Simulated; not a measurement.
A run of the program:

File input.yaml:

```yaml
crystal:
  lattice:
    - [3.9076674072, 0.0, 0.0]
    - [-1.9538337036, 3.3841392442, 0.0]
    - [0.0, 0.0, 5.34241448]
  atoms:
    - { symbol: Pt, position: [0.3333333333, 0.6666666667, 0.99248566] }
    - { symbol: Te, position: [0.0, 0.0, 0.25261467] }
    - { symbol: Se, position: [0.6666666667, 0.3333333333, 0.75489867] }
kpoints:
  mp_grid: { grid: [8, 8, 5] }
  band_path:
    path:
      - [0.0, 0.0, 0.0]
      - [0.5, 0.0, 0.0]
      - [0.3333333333, 0.3333333333, 0.0]
      - [0.0, 0.0, 0.0]
      - [0.0, 0.0, 0.5]
      - [0.5, 0.0, 0.5]
      - [0.3333333333, 0.3333333333, 0.5]
      - [0.0, 0.0, 0.5]
    npoints: 10
scf:
  occupations: { method: fermi_dirac, width: 0.05 }
hamiltonian:
  xc: pbesol
  pseudopotentials:
    kind: all_electron
    lapw: { basis_error: 0.002 }
    relativity: none
output:
  forces: true
  stress: true
  eigenvalues: true
```

Potentials or basis: all-electron LAPW, non-relativistic.

The run is started by

```sh
$ dft run input.yaml --threads 2 --pin off --max-ram 8192MiB --backend cpu --events-out ev --progress --plain --runs-dir out
```

Hardware: 2 threads of Arm Neoverse V2, on a shared host.

Task: How long does it take, and how much memory?

Result: Wall time 44 s on 2 threads of Arm Neoverse V2, on a shared host, peak memory 0.49 GiB. Counts: scf iterations 8, plane waves 723, k points 40, bands 54.
